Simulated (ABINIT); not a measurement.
## SnS2 (Berndtite-2T) in ABINIT: convergence with cutoff

Crystal: SnS2 (Berndtite-2T).

```
Sn S
1.0
     3.63900    0.00000    0.00000
    -1.81950    3.15147    0.00000
     0.00000    0.00000    5.86800
Sn S
1 2
Cartesian
  0.0000 0.0000 0.0000
  1.8195 1.0505 4.4010
  0.0000 2.1010 1.4670
```

| Quantity | Value |
| --- | --- |
| Program | ABINIT 10.8.3 (patched build) |
| Task | single point |
| Functional | BLYP |
| Potentials or basis | JTH PAW PBE v2.0 |
| Cutoff | 245 eV |
| k mesh | 8 × 8 × 5 |
| Occupations | gaussian, width 0.1 eV |
| Spin | no spin polarisation |

These are the settings of the first run; the series varies cutoff, with any setting tied to it.

Hardware: 1 thread of Arm Neoverse V1, with other jobs on the host.

| cutoff | energy less the tightest run, at zero smearing (meV/atom) | largest force (eV/Å) | gap on the mesh (eV) | SCF cycles | CPU time (s) | peak memory (GiB) |
| --- | --- | --- | --- | --- | --- | --- |
| 9 Ha | 1505.47 | 0.492 | 1.442 | 11 | 19 | 0.12 |
| 11 Ha | 201.99 | 0.519 | 1.451 | 11 | 26 | 0.13 |
| 13 Ha | 37.08 | 0.525 | 1.440 | 11 | 28 | 0.13 |
| 15.5 Ha | 28.33 | 0.525 | 1.436 | 11 | 35 | 0.14 |
| 18.5 Ha | 13.85 | 0.521 | 1.437 | 11 | 45 | 0.15 |
| 22 Ha | 9.48 | 0.520 | 1.438 | 11 | 52 | 0.16 |
| 25.5 Ha | 6.55 | 0.519 | 1.437 | 10 | 58 | 0.18 |
| 29.5 Ha | 1.19 | 0.520 | 1.437 | 10 | 78 | 0.2 |
| 35 Ha | 0.00 | 0.519 | 1.437 | 10 | 96 | 0.23 |

Against the tightest run, the largest force stays within 0.005 eV/Å from 18.5 Ha on; the gap on the mesh stays within 0.01 eV from 13 Ha on. Not settled before the last step: the energy (to 1 meV/atom). The tightest run that finished is the yardstick and may itself not be fully converged.

Caveat, for the tightest run too: the PAW data sets were made with another functional, which shifts forces and pressure a little; spin-orbit coupling is left out, which moves the levels of the heavy elements; an odd mesh through Γ misses points on the zone boundary, where band edges often lie.
